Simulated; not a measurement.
Crystal: YNi2P2.

```
Y Ni P
1.0
    -1.92950    1.92950    4.66600
     1.92950   -1.92950    4.66600
     1.92950    1.92950   -4.66600
Y Ni P
1 2 2
Direct
  0.00000 0.00000 0.00000
  0.25000 0.75000 0.50000
  0.75000 0.25000 0.50000
  0.62500 0.62500 0.00000
  0.37500 0.37500 0.00000
```

```yaml
Program: an electronic-structure code
Task: single point
Functional: PBE
Potentials_or_basis: built-in PAW
Cutoff: "420 eV (not typed: the program's choice for these potentials)"
k_mesh: 10 × 10 × 10
Occupations: fermi-dirac, width 0.05 eV
Spin: collinear spin, ferromagnetic start
Starting_moments: "[0.0, 1.0, 1.0, 0.0, 0.0] μB"
```

On this cell: pressure 3.3 GPa; largest force 0.294 eV/Å; net moment 0.00 μB per cell; band gap on the k mesh none (metal or under the smearing width).

The same run follows on a disturbed copy (atoms moved at random, drawn with an rms of 0.05 Å):

```xyz
5
Lattice="-1.9295 1.9295 4.6660 1.9295 -1.9295 4.6660 1.9295 1.9295 -4.6660" Properties=species:S:1:pos:R:3 pbc="T T T"
Y    -0.0066    0.0063    0.0207
Ni    1.9060   -0.0031    2.4054
Ni    0.0002    1.9565    2.3870
P     0.0063    0.0313    5.8342
P     0.0006   -0.0238    3.4956
```

**Question.** What does the disturbed cell give?

**Answer.** The energy (extrapolated to zero smearing) moves by +9.9 meV/atom; pressure 3.8 GPa; largest force 0.934 eV/Å; net moment 0.00 μB per cell; band gap on the k mesh none (metal or under the smearing width).

Forces on the atoms (eV/Å):
```
Y    0.050 -0.004  0.198
Ni   0.231  0.243 -0.489
Ni  -0.004 -0.451 -0.426
P   -0.070 -0.315 -0.026
P   -0.208  0.527  0.742
```

Stress tensor (GPa, compression positive):
```
 3.87  0.03 -0.27
 0.03  3.82  0.87
-0.27  0.87  3.63
```

Caveats: the cell's inner coordinates are idealised or old, which leaves forces on the atoms; the starting moments weren't kept.

Of two timed runs behind this (PBE single point; inputs of 5 atoms), the shorter took 24 s of wall time and the longer 4.7 min, on 2 threads of Arm Neoverse V1. Launch command: `dft run input.yaml --threads 2 --pin off --max-ram 5120MiB --backend cpu --events-out ev --progress --plain --runs-dir out`. The hosts were shared with other jobs. The program was a development build.
